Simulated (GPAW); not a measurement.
# GdP (Fm-3m) in GPAW: convergence with density grid spacing (A)

Aim: find how far density grid spacing (A) must go before the results for GdP settle, at LDA. This setting moves, with any that are tied to it; all else stays.

Everything below comes from runs of GPAW 26.7.0. Logs are shortened: lines on timing, memory, paths and dates and some standing lists are left out, and cuts for length are marked. The log counts tension as positive stress, the text compression.

### 1 The structure

It takes space group Fm-3m (No. 225, cubic). The conventional cell has a = 5.740 Å, b = 5.740 Å, c = 5.740 Å, α = 90.00°, β = 90.00°, γ = 90.00°. Gd (site symmetry m-3m) is surrounded by 6 P at 2.87 Å. Around P (site symmetry m-3m) lie 6 Gd at 2.87 Å.

The cell comes from a database or a generator and needn't be the stable form of this composition.

### 2 With density grid spacing (A) 0.24

Input file run.py:

```python
from ase.dft.bandgap import bandgap
from ase.io import read, write
from ase.units import GPa
from gpaw import GPAW, PW

atoms = read('POSCAR')
atoms.set_initial_magnetic_moments([7.0, 0.0])

calc = GPAW(mode=PW(800),
            h=0.24,
            xc='LDA',
            kpts={'size': (6, 6, 6), 'gamma': True},
            occupations={'name': 'fermi-dirac', 'width': 0.05},
            nbands=25,
            convergence={'density': 1e-05, 'energy': 1e-05},
            maxiter=100,
            txt='gpaw.txt')
atoms.calc = calc
energy = atoms.get_potential_energy()
forces = atoms.get_forces()
stress = atoms.get_stress()
calc.write('gs.gpw')
write('result.traj', atoms)
print(f'Energy: {energy:.6f} eV')
print('Forces (eV/A):')
print(forces.round(4))
print('Stress (GPa):', (stress / GPa).round(3))
print('Moments:', calc.get_magnetic_moments().round(3))
print('Fermi level:', round(calc.get_fermi_level(), 4), 'eV')
print(f'Gap: {bandgap(calc)[0]:.4f} eV, direct: {bandgap(calc, direct=True)[0]:.4f} eV')
```

Input file POSCAR:

```
GdP
1.0
    0.0000000000      2.8699375197      2.8699375197
    2.8699375197      0.0000000000      2.8699375197
    2.8699375197      2.8699375197      0.0000000000
Gd P
1 1
Direct
    0.0000000000      0.0000000000      0.0000000000
    0.5000000000      0.5000000000      0.5000000000
```

Potentials or basis: the program's PAW data sets (release 1.2.1) made for this functional, pw.

Run with:

```sh
OMP_NUM_THREADS=1 python run.py
```

gpaw.txt:

```text
__  _  _
 | _ |_)|_||  |
 |__||  | ||/\| - 26.7.0

Input parameters:
  mode=PW(ecut=800.0),
  convergence={'density': 1e-05, 'energy': 1e-05},
  h=0.24,
  kpts=MonkhorstPack(size=(6, 6, 6), gamma=True),
  maxiter=100,
  nbands=25,
  occupations=Occupations(name='fermi-dirac', width=0.05),
  xc=XC(name='LDA')

Diagonalizing LCAO Hamiltonian
Converting LCAO to pw mode

                P

       Gd

Atoms  # Å, Bohr magnetons
|   | symbol |        x |        y |        z |    initial magnetic moments |
|---|--------|----------|----------|----------|-----------------------------|
| 0 |     Gd | 0.000000 | 0.000000 | 0.000000 | ( 0.0000,  0.0000,  7.0000) |
| 1 |      P | 2.869938 | 2.869938 | 2.869938 | ( 0.0000,  0.0000,  0.0000) |

Unit cell  # Å
| periodic |        x |        y |        z |  lengths |    angles |
|----------|----------|----------|----------|----------|-----------|
|      yes | 0.000000 | 2.869938 | 2.869938 | 4.058705 | 60.000000 |
|      yes | 2.869938 | 0.000000 | 2.869938 | 4.058705 | 60.000000 |
|      yes | 2.869938 | 2.869938 | 0.000000 | 4.058705 | 60.000000 |

Number of symmetries: 48
Symmetry operations  # r_c * U_cc + t_c -> r_c
|    | kind |            matrix            |
|----|------|------------------------------|
|  0 |  σ   |  1, 0, 0,  1, 0,-1,  1,-1, 0 |
|  1 |  C2  |  1, 0, 0,  1,-1, 0,  1, 0,-1 |
|  2 |  E   |  1, 0, 0,  0, 1, 0,  0, 0, 1 |
|  3 |  σ   |  1, 0, 0,  0, 0, 1,  0, 1, 0 |
|  4 |  C4  |  1, 0,-1,  1, 0, 0,  1,-1, 0 |
|  5 |  S6  |  1, 0,-1,  1,-1, 0,  1, 0, 0 |
|  6 |  σ   |  1, 0,-1,  0, 1,-1,  0, 0,-1 |
|  7 |  C3  |  1, 0,-1,  0, 0,-1,  0, 1,-1 |
|  8 |  S6  |  1,-1, 0,  1, 0, 0,  1, 0,-1 |
|  9 |  C4  |  1,-1, 0,  1, 0,-1,  1, 0, 0 |
| 10 |  C3  |  1,-1, 0,  0,-1, 1,  0,-1, 0 |
| 11 |  σ   |  1,-1, 0,  0,-1, 0,  0,-1, 1 |
| 12 |  σ   |  0, 1, 0,  1, 0, 0,  0, 0, 1 |
[... 177 lines left out ...]
|iter:   6| |  -23.178230 | -1.63 | -1.20 |  +6.8803|
|iter:   7| |  -23.191073 | -2.87 | -1.28 |  +6.8438|
|iter:   8| |  -23.201116 | -3.11 | -1.56 |  +6.8317|
|iter:   9| |  -23.201628 | -4.58 | -1.80 |  +6.8397|
|iter:  10| |  -23.206056 | -4.70 | -1.84 |  +6.8626|
|iter:  11| |  -23.211153 | -3.34 | -2.04 |  +6.9205|
|iter:  12| |  -23.210708 | -4.68 | -2.14 |  +6.9491|
|iter:  13| |  -23.209142 | -4.01 | -2.36 |  +6.9708|
|iter:  14| |  -23.208997 | -4.84 | -2.90 |  +6.9780|
|iter:  15| |  -23.208991c| -5.93 | -3.44 |  +6.9801|
|iter:  16| |  -23.208991c| -7.67c| -4.32 |  +6.9804|
|iter:  17| |  -23.208991c| -8.17c| -4.87 |  +6.9804|
|iter:  18| |  -23.208991c| -9.14c| -5.36c|  +6.9805|

Converged in 18 steps
Energy contributions relative to reference atoms: (reference = -315768.625871)

Energy contributions:
  Kinetic:          40.102645
  Coulomb:         -37.252994
  Zero:             -0.545487
  External:          0.000000
  Xc:              -25.511513
  Entropy:          -0.003284
  Spinorbit:         0.000000
  ----------------------------
  Free energy:     -23.210633
  Extrapolated:    -23.208991

dipole moment: (-31.932987, -31.932987, -31.932987)  # |e|*Ang

Total magnetic moment: (0.000000, 0.000000, 6.980452)

Local magnetic moments
|        x |        y |         z |
|----------|----------|-----------|
| 0.000000 | 0.000000 |  6.846059 |  # Gd   0
| 0.000000 | 0.000000 | -0.045171 |  # P    1

Fermi level: 7.629
Eigenvalues  # (at kpt = [0.000, 0.000, 0.000])
| band index |      eig [eV] | occ [0-1] |      eig [eV] | occ [0-1] |
|------------|---------------|-----------|---------------|-----------|
|          0 |       -36.689 |     1.000 |       -33.747 |     1.000 |
|        ... |               |           |               |           |
|          2 |       -14.000 |     1.000 |       -11.803 |     1.000 |
|          3 |       -14.000 |     1.000 |       -11.803 |     1.000 |
|          4 |        -2.415 |     1.000 |        -2.350 |     1.000 |
|          5 |         3.797 |     1.000 |         7.509 |     0.918 |
|          6 |         3.797 |     1.000 |         7.509 |     0.918 |
|          7 |         3.797 |     1.000 |         7.509 |     0.918 |
[... 8 lines left out ...]
|         16 |         9.052 |     0.000 |         9.819 |     0.000 |
|         17 |         9.052 |     0.000 |         9.819 |     0.000 |
|        ... |               |           |               |           |
|         24 |        21.755 |     0.000 |        22.464 |     0.000 |

No gap
No difference between direct/indirect transitions

Forces  # eV/Ang
|       x |        y |        z |
|---------|----------|----------|
| 0.00000 | -0.00000 | -0.00000 |  # Gd   0
| 0.00000 |  0.00000 |  0.00000 |  # P    1

Stress tensor  # eV/Ang^3
|         x |        y |         z |
|-----------|----------|-----------|
|  0.036011 | 0.000000 | -0.000000 |
|  0.000000 | 0.036011 |  0.000000 |
| -0.000000 | 0.000000 |  0.036011 |

# Writing to gs.gpw (mode='')
```

stdout:

```text
Energy: -23.208991 eV
Forces (eV/A):
[[ 0. -0. -0.]
 [ 0.  0.  0.]]
Stress (GPa): [ 5.77  5.77  5.77  0.   -0.    0.  ]
Moments: [ 6.846 -0.045]
Fermi level: 7.6293 eV
Gap: 0.0000 eV, direct: 0.0000 eV
```

Run time: 44 s. Hardware: 1 thread of Arm Neoverse V1, shared host; peak memory 0.2 GiB.

Results:

```
Free energy            : -23.2106 eV
Pressure               : -5.8 GPa
Band gap on the k mesh : none (metal or under the smearing width)
Net moment             : 6.98 μB per cell
Site moments           : Gd +6.85; P -0.05 μB
```

### 3 With density grid spacing (A) 0.2

run.py, as its differences from that of step 2:

```diff
@@ -9,3 +9,3 @@
 calc = GPAW(mode=PW(800),
-            h=0.24,
+            h=0.2,
             xc='LDA',
```

POSCAR is that of step 2.

Potentials or basis: the program's PAW data sets (release 1.2.1) made for this functional, pw.

Run with:

```sh
OMP_NUM_THREADS=1 python run.py
```

Run time: 53 s. Hardware: 1 thread of Arm Neoverse V1, shared host; peak memory 0.2 GiB.

Results:

| Item | Value |
| --- | --- |
| Free energy | -23.2128 eV |
| Pressure | -5.7 GPa |
| Band gap on the k mesh | none (metal or under the smearing width) |
| Net moment | 6.98 μB per cell |
| Site moments | Gd +6.85; P -0.05 μB |

### 4 With density grid spacing (A) 0.17

run.py, as its differences from that of step 3:

```diff
@@ -9,3 +9,3 @@
 calc = GPAW(mode=PW(800),
-            h=0.2,
+            h=0.17,
             xc='LDA',
```

POSCAR is that of step 3.

Run with:

```sh
OMP_NUM_THREADS=1 python run.py
```

Wall time 60 s (1 thread of Arm Neoverse V1, shared host); peak memory 0.21 GiB.

Results:

* Free energy: -23.2131 eV
* Pressure: -5.7 GPa
* Band gap on the k mesh: none (metal or under the smearing width)
* Net moment: 6.98 μB per cell
* Site moments: Gd +6.85; P -0.05 μB

### 5 With density grid spacing (A) 0.15

run.py, as its differences from that of step 4:

```diff
@@ -9,3 +9,3 @@
 calc = GPAW(mode=PW(800),
-            h=0.17,
+            h=0.15,
             xc='LDA',
```

POSCAR is that of step 4.

Run with:

```sh
OMP_NUM_THREADS=1 python run.py
```

Wall time 83 s (1 thread of Arm Neoverse V1, shared host); peak memory 0.23 GiB.

It converged, with:

```yaml
Free_energy: -23.2131 eV
Pressure: -5.7 GPa
Band_gap_on_the_k_mesh: none (metal or under the smearing width)
Net_moment: 6.98 μB per cell
Site_moments: Gd +6.85; P -0.05 μB
```

### 6 With density grid spacing (A) 0.13

run.py, as its differences from that of step 5:

```diff
@@ -9,3 +9,3 @@
 calc = GPAW(mode=PW(800),
-            h=0.15,
+            h=0.13,
             xc='LDA',
```

POSCAR is that of step 5.

Potentials or basis: the program's PAW data sets (release 1.2.1) made for this functional, pw.

Run with:

```sh
OMP_NUM_THREADS=1 python run.py
```

It took 80 s on 1 thread of Arm Neoverse V1, shared host; peak memory 0.26 GiB.

The run converged. Its results:

| Quantity | Value |
| --- | --- |
| Free energy | -23.2131 eV |
| Pressure | -5.7 GPa |
| Band gap on the k mesh | none (metal or under the smearing width) |
| Net moment | 6.98 μB per cell |
| Site moments | Gd +6.85; P -0.05 μB |

### 7 With density grid spacing (A) 0.11

run.py, as its differences from that of step 6:

```diff
@@ -9,3 +9,3 @@
 calc = GPAW(mode=PW(800),
-            h=0.13,
+            h=0.11,
             xc='LDA',
```

POSCAR is that of step 6.

Run with:

```sh
OMP_NUM_THREADS=1 python run.py
```

Run time: 3 min. Hardware: 1 thread of Arm Neoverse V1, shared host; peak memory 0.35 GiB.

It converged, with:

```
Free energy            : -23.2131 eV
Pressure               : -5.7 GPa
Band gap on the k mesh : none (metal or under the smearing width)
Net moment             : 6.98 μB per cell
Site moments           : Gd +6.85; P -0.05 μB
```

### 8 With density grid spacing (A) 0.09

run.py, as its differences from that of step 7:

```diff
@@ -9,3 +9,3 @@
 calc = GPAW(mode=PW(800),
-            h=0.11,
+            h=0.09,
             xc='LDA',
```

POSCAR is that of step 7.

Run with:

```sh
OMP_NUM_THREADS=1 python run.py
```

Run time: 5.5 min. Hardware: 1 thread of Arm Neoverse V1, shared host; peak memory 0.49 GiB.

It converged, with:

| Quantity | Value |
| --- | --- |
| Free energy | -23.2131 eV |
| Pressure | -5.7 GPa |
| Band gap on the k mesh | none (metal or under the smearing width) |
| Net moment | 6.98 μB per cell |
| Site moments | Gd +6.85; P -0.05 μB |

### 9 The series at a glance

| density grid spacing (A) | energy less the tightest run, at zero smearing (meV/atom) | SCF cycles | CPU time (s) | peak memory (GiB) |
| --- | --- | --- | --- | --- |
| 0.24 | 1.25 | 18 | 44 | 0.2 |
| 0.2 | 0.18 | 18 | 53 | 0.2 |
| 0.17 | 0.01 | 18 | 60 | 0.21 |
| 0.15 | 0.00 | 18 | 83 | 0.23 |
| 0.13 | 0.00 | 18 | 80 | 0.26 |
| 0.11 | 0.00 | 18 | 180 | 0.35 |
| 0.09 | 0.00 | 18 | 330 | 0.49 |

Against the tightest run, the energy stays within 1 meV/atom from 0.2 on. The tightest run that finished is the yardstick and may itself not be fully converged.

Caveats: one-centre terms of the f shell are cut off; spin-orbit coupling is left out, which moves the levels of the heavy elements; a cell with one magnetic atom can't hold antiferromagnetic order, which such compounds often take; without U or exact exchange the f levels are misplaced, which can shift volumes.
